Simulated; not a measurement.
The system is AlIr.

```
CELL_PARAMETERS angstrom
2.99455 0.00000 0.00000
0.00000 2.99455 0.00000
0.00000 0.00000 2.99455
ATOMIC_POSITIONS crystal
Ir 0.50000 0.50000 0.50000
Al 0.00000 0.00000 0.00000
```

The cell comes from a database or a generator and needn't be the stable form of this composition.

- Program: an electronic-structure code
- Task: relaxation of cell and atoms
- Functional: revPBE
- Potentials or basis: built-in PAW
- Cutoff: 420 eV (not typed: the program's choice for these potentials)
- k mesh: 9 × 9 × 9
- Occupations: fermi-dirac, width 0.05 eV
- Spin: no spin polarisation

At the start: volume 13.43 Å³/atom.

Where does the relaxation end?

It ends after 5 steps and the volume is 13.86 Å³/atom (+3.2 %); space group Pm-3m (No. 221, to 0.05 Å).

Step by step:
```tsv
step	energy change (eV)	largest force (eV/Å)	volume (Å³)
1	0.0000	0.0000	26.85
2	-0.0160	0.0000	28.09
3	-0.0195	0.0000	27.74
4	-0.0195	0.0000	27.72
5	-0.0199	0.0000	27.72
```

Final structure:
```yaml
crystal:
  lattice:
    - [3.02647, 0.00000, 0.00000]
    - [0.00000, 3.02647, 0.00000]
    - [0.00000, 0.00000, 3.02647]
  atoms:
    - { symbol: Ir, position: [0.50000, 0.50000, 0.50000] }
    - { symbol: Al, position: [0.00000, 0.00000, 0.00000] }
```

Caveat: the plane-wave basis is chosen anew once the cell has moved, so the energies of steps on either side of that aren't comparable; the PAW data sets come from PBE, with cores solved anew for the run's functional, which leaves a small shift of forces and pressure.

Cost: the revPBE cell relaxation behind this (2 atoms in its input) took 2.6 s on 2 threads of AMD EPYC 7R13 (Zen 3), with a peak memory of 0.35 GiB. The command was `dft run input.yaml --threads 2 --pin off --max-ram 5632MiB --backend cpu --events-out ev --progress --plain --runs-dir out`. The host was shared with other jobs. The program was a development build.
